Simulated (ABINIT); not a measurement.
Crystal: Bi2O3.

```
Bi O
1.0
     3.85352    0.00000    0.00000
    -1.92676    3.33725    0.00000
     0.00000    0.00000    5.92726
Bi O
2 3
Direct
  0.33333 0.66667 0.24352
  0.66667 0.33333 0.75648
  0.00000 0.00000 0.00000
  0.33333 0.66667 0.63152
  0.66667 0.33333 0.36848
```

Measurements of this composition are mostly on another form, of space group No. 14.

* Program: ABINIT 10.8.3 (patched build)
* Task: single point
* Functional: PBE
* Potentials or basis: JTH PAW PBE v2.0
* Cutoff: 626 eV
* k mesh: 8 × 8 × 5
* Occupations: fermi-dirac, width 0.05 eV
* Spin: no spin polarisation

On this cell: pressure 4.2 GPa; largest force 0.162 eV/Å; band gap on the k mesh 1.32 eV, indirect (least direct gap 1.74 eV).

The same run follows on a disturbed copy (atoms moved at random, drawn with an rms of 0.05 Å):

```
CELL_PARAMETERS angstrom
3.85352 0.00000 0.00000
-1.92676 3.33725 0.00000
0.00000 0.00000 5.92726
ATOMIC_POSITIONS crystal
Bi 0.33399 0.66540 0.24856
Bi 0.66904 0.32950 0.76043
O 0.00334 0.01002 0.99167
O 0.32752 0.65847 0.63777
O 0.65584 0.32165 0.36780
```

**Question.** What changes?

**Answer.** The energy moves by +4.8 meV/atom; pressure 4.5 GPa; largest force 0.395 eV/Å; band gap on the k mesh 1.30 eV, indirect (least direct gap 1.74 eV).

Forces in eV/Å, atoms in the order of the input:
```
Bi  -0.043 -0.162 -0.191
Bi  -0.063 -0.088  0.269
O   -0.061 -0.194  0.268
O    0.047  0.168 -0.354
O    0.120  0.276  0.007
```

Stress tensor (GPa, compression positive):
```
 4.36 -0.10 -0.05
-0.10  4.80  0.09
-0.05  0.09  4.19
```

Caveats: spin-orbit coupling is left out, which as a rule narrows the gap of such compounds by several tenths of an eV; an odd mesh through Γ misses points on the zone boundary, where band edges often lie.

Cost: of two timed runs behind this (PBE single point; inputs of 5 atoms), the shorter took 3.6 min of wall time and the longer 15 min, on one thread of Arm Neoverse V1. Launch command: `abinit run.abi > log 2>&1`. The hosts were shared with other jobs, which can slow a run.
